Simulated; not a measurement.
## A series in volume per atom on Ca2AsI

All results are calculated. Periodic Kohn-Sham DFT of a crystal at fixed atoms; Kohn-Sham levels at symmetry points; band -1 is the highest filled and +1 the lowest empty one at that point, spin up along a +z start moment.

Cell of the first row (space group R-3m, No. 166):
```
cell vectors (Å)
   2.1536     1.2434     7.2783
  -2.1536     1.2434     7.2783
   0.0000    -2.4868     7.2783
atoms (fractions of the cell vectors)
Ca  0.23130  0.23130  0.23130
Ca  0.76870  0.76870  0.76870
As  0.50000  0.50000  0.50000
I   0.00000  0.00000  0.00000
```

Settings of every row: method all-electron LAPW; functional PBEsol; relativity scalar; k mesh 7x7x7; filling fermi-dirac; smearing width 0.03 eV; basis error target 1 meV/atom; nucleus gaussian.

Atom start moment: 0 on all atoms.

Limits: no spin-orbit coupling on heavy atoms; semilocal functionals tend to give too small a gap.

```
row  volume per atom (Å³)  band gap (eV)  smallest direct gap on path (eV)
  1                29.235            1.4                             1.713
  2                29.857              ?                                 ?
  3                30.479          1.458                             1.765
  4                 30.79          1.471                             1.777
  5                31.101          1.484                             1.788
  6                31.412          1.496                             1.799
  7                31.723          1.507                             1.809
  8                32.345          1.529                             1.828
  9                32.967          1.549                             1.796
```

Question: what band gap should row 2 give?

Worked fit of band gap. Take t = volume per atom − 31, in Å³. The shown rows have t = -1.765, -0.521, -0.21, 0.101, 0.412, 0.723, 1.345, 1.967. Least squares give band gap = 1.4797 + 0.04039 × t − 0.00266 × t² eV; a straight line predicts inner rows, each left out in turn, worse (root mean square 0.0029 against 0.00031 eV). The rows lie off it by 0.000, 0.000, 0.000, 0.000, 0.000, -0.001, 0.000, 0.000. The withheld row has t = -1.143, so the fit gives 1.4797 + 0.04039 × (-1.143) − 0.00266 × (-1.143)² = 1.430 eV.

The calculation gave 1.43 eV. The fit meets it to the printed digit.

The other values of row 2: smallest direct gap on path 1.74 eV.

Time and hardware: 9 timed runs behind this (inputs of 4 atoms) took 37 to 74 s of wall time each (median 50 s), on one thread of Arm Neoverse V1 or Arm Neoverse V2. Launch command: `dft run input.yaml --threads 1 --pin off --max-ram 4096MiB --backend cpu --events-out ev --progress --plain --runs-dir out`. The hosts were shared, so the times are rough. The program was a development build.
